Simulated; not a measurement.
**PdAu$_{3}$: a faulty run and its cure**

Intended: PdAu$_{3}$, PBE, plane waves and PAW. The input:

```yaml
crystal:
  lattice:
    - [2.1543232717, 0.0, 0.0]
    - [0.0, 2.1543232717, 0.0]
    - [0.0, 0.0, 2.1543232717]
  atoms:
    - { symbol: Pd, position: [0.0, 0.0, 0.0] }
    - { symbol: Au, position: [0.0, 0.5, 0.5] }
    - { symbol: Au, position: [0.5, 0.0, 0.5] }
    - { symbol: Au, position: [0.5, 0.5, 0.0] }
basis:
  ecutwfc: 420
kpoints:
  mp_grid: { grid: [10, 10, 10] }
hamiltonian:
  xc: pbe
scf:
  occupations: { method: gaussian, width: 0.1 }
output:
  forces: true
  stress: true
  eigenvalues: true
```

The program printed (HF is the Harris–Foulkes energy, dr2 the density residual in eV):

```text
Pseudopotential: Pd, paw, valence charge 18, recommended cutoff 420 eV (normal)
Pseudopotential: Au, paw, valence charge 19, recommended cutoff 420 eV (normal)
Crystal: 4 atoms, lattice volume = 9.998 Å³
Basis set: ecut = 420 eV, 179 PW (Γ), exchange–correlation on 30×30×30 points (8 copies of the dense FFT grid, shifted against one another)
Bands: 45, of which v1, the nominal top of the filled ones, is band 38 counted from 1 (37 counted from 0)
Symmetry: 48 space group operations
Space group: Pm-3m (ITA 221), of the structure as read, at distance tolerance 2.2e-5 Å
k-points: 56 of 1000
Initial density: superposition of atomic densities, corrected by the library's trained network
SCF iter   1: HF=-45230.651181 eV  Δρ=5.09e0  dr2=7.11e2
SCF iter   2: HF=-45591.447270 eV  Δρ=2.18e0  dr2=1.78e2
SCF iter   3: HF=-45483.452901 eV  Δρ=2.83e-1  dr2=4.79e0
SCF iter   4: HF=-45490.937546 eV  Δρ=2.60e-1  dr2=6.36e0
   ...
SCF iter   7: HF=-45488.606034 eV  Δρ=1.29e-3  dr2=5.03e-5
SCF iter   8: HF=-45488.606006 eV  Δρ=2.99e-4  dr2=5.40e-6
SCF iter   9: F=-45488.606004 eV  HF=-45488.606004 eV  Δρ=1.66e-5  dr2=9.90e-9
Error: refused after 9 iterations: one_centre_occupation = 2.38e0 (threshold 2.00e0); read on the Au atom at site 2 (counted from 0), in its partial waves of l = 1. The loop had accepted its state. The figure is how many electrons the atom's PAW partial-wave expansion lays in one spin orbital inside its sphere …
```

Problem. Why did this happen?

Solution. The fault is lattice vectors converted from bohr twice. Every length is 0.529 of its true value, so the cell is crushed to 15 % of its volume. The cure is the vectors in angstrom.

Mended input, as a difference:

```diff
 crystal:
   lattice:
-    - [2.1543232717, 0.0, 0.0]
-    - [0.0, 2.1543232717, 0.0]
-    - [0.0, 0.0, 2.1543232717]
+    - [4.07108259, 0.0, 0.0]
+    - [0.0, 4.07108259, 0.0]
+    - [0.0, 0.0, 4.07108259]
```

With the mended input the run converges and gives no gap, a pressure of 3.40 GPa.

Timing: of two timed runs behind this (inputs of 4 atoms; 1 unconverged or failed), the shorter lasted 1.8 s of wall time and the longer 5 s, on 2 threads (processor not recorded). The program was a development build.
